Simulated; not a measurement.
The system is TiSi.

```
Ti Si
1.0
     1.81618   -2.11762    0.00000
     1.81618    2.11762    0.00000
     0.00000    0.00000    3.80393
Ti Si
1 1
Direct
  0.50000 0.50000 0.00000
  0.00000 0.00000 0.50000
```

The cell comes from a database or a generator and needn't be the stable form of this composition.

| Property | Result |
| --- | --- |
| Program | unnamed code |
| Task | relaxation of cell and atoms |
| Functional | r2SCAN |
| Dispersion | D3(BJ) |
| Potentials or basis | all-electron LAPW, scalar-relativistic |
| Basis error allowed | 0.001 eV/atom |
| k mesh | 10 × 10 × 7 |
| Occupations | fermi-dirac, width 0.05 eV |
| Spin | no spin polarisation |

At the start: volume 14.63 Å³/atom.

**Question.** Where does the relaxation end?

**Answer.** Over 7 steps the energy falls by 9.6 meV/atom and the volume is 14.04 Å³/atom (-4.1 %); space group Cmmm (No. 65, to 0.05 Å).

Step by step:
| step | energy change (eV) | largest force (eV/Å) | volume (Å³) |
| --- | --- | --- | --- |
| 1 | 0.0000 | 0.0000 | 29.26 |
| 2 | -0.0166 | 0.0000 | 28.01 |
| 3 | -0.0181 | 0.0000 | 28.15 |
| 4 | -0.0189 | 0.0000 | 28.14 |
| 5 | -0.0191 | 0.0000 | 28.07 |
| 6 | -0.0191 | 0.0000 | 28.07 |
| 7 | -0.0191 | 0.0000 | 28.07 |

Final structure:
```xyz
2
Lattice="1.8010 -2.0467 0.0000 1.8010 2.0467 0.0000 0.0000 0.0000 3.8079" Properties=species:S:1:pos:R:3 pbc="T T T"
Ti    1.8010    0.0000    0.0000
Si    0.0000    0.0000    1.9039
```

Caveat: the dispersion damping was fitted for another functional or another form of the correction.

Cost: the r2SCAN+D3(BJ) cell relaxation behind this (2 atoms in its input) took 73 s (wall time) on one thread of Arm Neoverse V2, with a peak memory of 0.46 GiB. Command: `dft run input.yaml --threads 1 --pin off --max-ram 3072MiB --backend cpu --events-out ev --progress --plain --runs-dir out`. The host was shared with other jobs. The program was a development build.
